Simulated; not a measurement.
Theory: DFT PBE, scalar-relativistic, plane waves, PAW. Settings: cutoff 420 eV, Γ-centred meshes spaced at most about 0.3 Å⁻¹, and about 0.25 Å⁻¹ or finer for metals (2π included), Gaussian smearing. No spin polarisation.

Each guess is relaxed in cell and atoms at zero pressure, on a coarse mesh first where it starts far from rest and then on a converged one. The steps can't lower the symmetry of the start, but it can rise. Energies are static (0 K, no zero-point motion).

Two unrelaxed guesses for Te2Pd3:

A.

```yaml
crystal:
  lattice:
    - [-2.81001, 2.81001, 3.56050]
    - [2.81001, -2.81001, 3.56050]
    - [2.81001, 2.81001, -3.56050]
  atoms:
    - { symbol: Te, position: [0.81961, 0.81961, 0.00000] }
    - { symbol: Te, position: [0.18039, 0.18039, 0.00000] }
    - { symbol: Pd, position: [0.75000, 0.25000, 0.50000] }
    - { symbol: Pd, position: [0.25000, 0.75000, 0.50000] }
    - { symbol: Pd, position: [0.50000, 0.50000, 0.00000] }
```

B.

```yaml
crystal:
  lattice:
    - [4.12526, 0.00000, 0.00000]
    - [0.00000, 4.12526, 0.00000]
    - [0.00000, 0.00000, 6.07601]
  atoms:
    - { symbol: Te, position: [0.00000, 0.00000, 0.72113] }
    - { symbol: Te, position: [0.50000, 0.50000, 0.28981] }
    - { symbol: Pd, position: [0.50000, 0.00000, 0.99346] }
    - { symbol: Pd, position: [0.00000, 0.50000, 0.99346] }
    - { symbol: Pd, position: [0.00000, 0.00000, 0.27214] }
```

Problem. Do they relax into the same structure? If not, which is lower?

Solution. No. B ends lower, by 0.31 eV/atom. A: I4/mmm at 22.5 Å³/atom → I4/mmm at 23.6 Å³/atom; B: P4mm at 20.7 Å³/atom → P4mm at 21.6 Å³/atom. Counting Te atoms around Pd (those within 1.25 times the shortest such distance or 1.15 times the sum of covalent radii, 1.27 where that leaves under three; a plus sign parts nearer from farther groups; a slash parts the counts of unlike sites), the end of A has Pd 2/4 and the end of B has Pd 4/1+4. End of A. Conventional cell: a = 5.283 Å, c = 8.460 Å. Te has 5 Pd at 2.61–2.69 Å; Pd on a site of symmetry -4m2 has 4 Te at 2.69 Å; Pd on a site of symmetry 4/mmm is surrounded by 2 Te at 2.61 Å. End of B. Conventional cell: a = 4.103 Å, c = 6.412 Å. Te on its first site has 5 Pd at 2.64–2.66 Å; Te on its second site has 8 Pd at 2.84–2.90 Å; around Pd on a site of symmetry 2mm lie 2 Te at 2.66 Å, 2 Te at 2.84 Å and 6 Pd at 2.90–2.91 Å; 1 more site not described.

Ends held by symmetry can be saddle points. Neither end is the lowest form computed: that has space group Cmcm (No. 63), is reached from a Materials Project cell and lies 34 meV/atom below the better end. Spin–orbit coupling, which can matter for Te, is left out. Some candidate types were left out of the draw beforehand, so a known form may be missing.
